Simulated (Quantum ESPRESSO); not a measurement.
A calculation with Quantum ESPRESSO 7.5 of NbW (ASE script, structure from a P1 CIF):

The input run.py:

```python
import numpy as np
from ase.calculators.espresso import Espresso, EspressoProfile
from ase.io import read

atoms = read('NbW.cif')

input_data = {
    'control': {'calculation': 'scf', 'prefix': 'pwscf', 'outdir': './tmp', 'tprnfor': True, 'tstress': True, 'disk_io': 'nowf'},
    'system': {'ecutwfc': 56.0, 'ecutrho': 448.0, 'nbnd': 21, 'occupations': 'smearing', 'smearing': 'fd', 'degauss': 0.00367493},
    'electrons': {'conv_thr': 4e-10, 'electron_maxstep': 120, 'mixing_beta': 0.5},
}
pseudopotentials = {'W': 'w_pbesol_v1.2.uspp.F.UPF', 'Nb': 'nb_pbesol_v1.uspp.F.UPF'}
profile = EspressoProfile(command='mpirun -n 2 pw.x -nk 2', pseudo_dir='pseudo')
dft = Espresso(profile=profile, input_data=input_data, pseudopotentials=pseudopotentials, kpts=(10, 10, 6), koffset=(0, 0, 0))
atoms.calc = dft

print(f'energy {atoms.get_potential_energy():.8f} eV')
print('forces (eV/A)')
print(np.round(atoms.get_forces(), 6))
print('stress (eV/A^3, Voigt)')
print(np.round(atoms.get_stress(), 8))
print(f'Fermi level {dft.get_fermi_level():.4f} eV')
```

The input NbW.cif:

```cif
data_NbW
_cell_length_a 2.79024309
_cell_length_b 2.79024309
_cell_length_c 4.59849466
_cell_angle_alpha 90.00000000
_cell_angle_beta 90.00000000
_cell_angle_gamma 109.14487325
_space_group_name_H-M_alt 'P1'
_space_group_name_Hall 'P 1'
_space_group_IT_number 1
loop_
_space_group_symop_operation_xyz
'x,y,z'
loop_
_atom_site_label
_atom_site_type_symbol
_atom_site_symmetry_multiplicity
_atom_site_Wyckoff_symbol
_atom_site_fract_x
_atom_site_fract_y
_atom_site_fract_z
_atom_site_occupancy
W1 W 1 a 0.5000000000 0.5000000000 0.5000000000 1
Nb1 Nb 1 a 0.0000000000 0.0000000000 0.0000000000 1
```

Potentials or basis: GBRV 1.5 PBEsol.

Command:

```sh
$ OMP_NUM_THREADS=1 python run.py
```

The cell comes from a database or a generator and needn't be the stable form of this composition.

Write the same calculation in another form: native input, structure typed inline.

As run:

Contents of pw.in:

```
&CONTROL
  calculation = 'scf'
  prefix = 'pwscf'
  outdir = './tmp'
  pseudo_dir = './pseudo'
  tprnfor = .true.
  tstress = .true.
  disk_io = 'low'
/
&SYSTEM
  ibrav = 0
  celldm(1) = 8
  nat = 2
  ntyp = 2
  ecutwfc = 56
  ecutrho = 448
  nbnd = 21
  occupations = 'smearing'
  smearing = 'fd'
  degauss = 0.00367493
/
&ELECTRONS
  conv_thr = 4d-10
  electron_maxstep = 120
  mixing_beta = 0.5
/
ATOMIC_SPECIES
W    183.8400 w_pbesol_v1.2.uspp.F.UPF
Nb    92.9064 nb_pbesol_v1.uspp.F.UPF
CELL_PARAMETERS alat
  0.3820622885574  -0.5370665091851   0.0000000000000
  0.3820622885574   0.5370665091851   0.0000000000000
  0.0000000000000   0.0000000000000   1.0862369375169
ATOMIC_POSITIONS crystal
W      0.5000000000    0.5000000000    0.5000000000
Nb     0.0000000000    0.0000000000    0.0000000000
K_POINTS automatic
10 10 6 0 0 0
```

pp_density.in

```
&INPUTPP
  prefix = 'pwscf'
  outdir = './tmp'
  filplot = 'density.dat'
  plot_num = 0
/
&PLOT
  nfile = 1
  filepp(1) = 'density.dat'
  iflag = 3
  output_format = 6
  fileout = 'density.cube'
/
```

The input pp_potential.in:

```
&INPUTPP
  prefix = 'pwscf'
  outdir = './tmp'
  filplot = 'potential.dat'
  plot_num = 11
/
&PLOT
  nfile = 1
  filepp(1) = 'potential.dat'
  iflag = 3
  output_format = 6
  fileout = 'potential.cube'
/
```

Potentials or basis: GBRV 1.5 PBEsol.

Run with:

```sh
$ OMP_NUM_THREADS=1 mpirun -n 2 pw.x -nk 2 -in pw.in > pw.out
$ OMP_NUM_THREADS=1 mpirun -n 1 pp.x -in pp_density.in > pp_density.out
$ OMP_NUM_THREADS=1 mpirun -n 1 pp.x -in pp_potential.in > pp_potential.out
```

Both were run:

|  | ASE script, structure from a P1 CIF | native input, structure typed inline |
| --- | --- | --- |
| Pressure | -6.9 GPa | -6.9 GPa |
| Band gap on the k mesh | none (metal or under the smearing width) | none (metal or under the smearing width) |

Keys that steer only the numerical path or the files written may differ.

Cost: of two timed runs behind this (PBEsol single point; inputs of 2 atoms), the shorter took 35 s of wall time and the longer 50 s, on 2 MPI ranks of Arm Neoverse V2. The hosts were shared with other jobs.
